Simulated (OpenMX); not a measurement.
Crystal: TiAu.

```
CELL_PARAMETERS angstrom
2.98648 0.00000 0.00000
-1.49324 2.58636 0.00000
0.00000 0.00000 4.55402
ATOMIC_POSITIONS crystal
Au 0.33333 0.66667 0.50000
Ti 0.00000 0.00000 0.00000
```

Measurements of this composition are mostly on another form, of space group No. 51.

Base run:

* Program: OpenMX 3.8.5
* Functional: PBE
* Dispersion: D4
* Potentials or basis: OpenMX 2013 PBE set, Au7.0-s3p2d2f1, Ti7.0-s3p2d2, grid cutoff 400 Ry
* k mesh: 7 × 7 × 5
* Occupations: fermi-dirac, width 0.05 eV
* Spin: no spin polarisation

Its results: band gap on the k mesh none (metal or under the smearing width); pressure -4.2 GPa; largest force 0.005 eV/Å.

Task: The run is repeated on the same cell with these changes: dispersion from D4 to D3. What comes out?

Result: Band gap on the k mesh none (metal or under the smearing width); pressure -7.1 GPa; largest force 0.005 eV/Å.

Caveats: the basis of atomic orbitals isn't converged, which shifts pressures, moduli and gaps; pairwise dispersion overbinds metals, which lowers pressure and volume.

Wall-clock times with 2 atoms in the input: PBE+D3 single point, 1.8 min; PBE+D4 single point, 1.8 min. They ran on one thread of Arm Neoverse V1. The times give a sense of scale, and aren't a controlled comparison. The hosts were shared with other jobs, which can slow a run.
